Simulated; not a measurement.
# BeNi: a single-point run

The task is a single-point run on BeNi. The structure is shown as the input types it.

Method: DFT, PBE, all-electron LAPW, scalar-relativistic.

### 1 The system as given

Symmetry: Pm-3m, No. 221, cubic system. The conventional cell has a = 2.587 Å, b = 2.587 Å, c = 2.587 Å, α = 90.00°, β = 90.00°, γ = 90.00°. Be (site symmetry m-3m) is surrounded by 8 Ni at 2.24 Å. Ni (site symmetry m-3m) has 8 Be at 2.24 Å as nearest neighbours.

Structure file:

```
CELL_PARAMETERS angstrom
2.58700 0.00000 0.00000
0.00000 2.58700 0.00000
0.00000 0.00000 2.58700
ATOMIC_POSITIONS crystal
Be 0.00000 0.00000 0.00000
Ni 0.50000 0.50000 0.50000
```

### 2 Input and run

input.yaml

```yaml
crystal:
  lattice:
    - [2.58699959, 0.0, 0.0]
    - [0.0, 2.58699959, 0.0]
    - [0.0, 0.0, 2.58699959]
  atoms:
    - { symbol: Be, position: [0.0, 0.0, 0.0] }
    - { symbol: Ni, position: [0.5, 0.5, 0.5] }
kpoints:
  mp_grid: { grid: [13, 13, 13] }
scf:
  occupations: { method: fermi_dirac, width: 0.03 }
  lower_state_search: "off"
  mixing: { algorithm: broyden, beta: 0.95, ndim: 1, preconditioner: none }
  max_iter: 50
hamiltonian:
  xc: pbe
  pseudopotentials: { kind: all_electron, lapw: { basis_error: 0.001 } }
output:
  forces: true
  stress: true
  eigenvalues: false
  populations: true
```

On the command line:

```console
> dft run input.yaml --threads 1 --pin off --max-ram 3072MiB --backend cpu --events-out ev --progress --plain --runs-dir out
```

**Question.** How will this run end, and is anything wrong with its input?

This run ends as converged. Convergence says nothing about whether the input makes sense.

In the input, scf.mixing.algorithm is broyden; scf.mixing.beta is 0.95; scf.mixing.ndim is 1; scf.mixing.preconditioner is none. The risk: mixing too aggressive. Here it converged all the same; such a setting changes the road, not the converged state. Several mixing settings were changed at once, so this run can't tell how much each is to blame.

Run again and compare: delete scf.mixing.algorithm, scf.mixing.beta, scf.mixing.ndim and scf.mixing.preconditioner (the default then holds).

Of two timed runs behind this (inputs of 2 atoms), the shorter took 8.7 s of wall time and the longer 8.9 s, on one thread of Arm Neoverse V1. The hosts were shared with other jobs. The program was a development build.
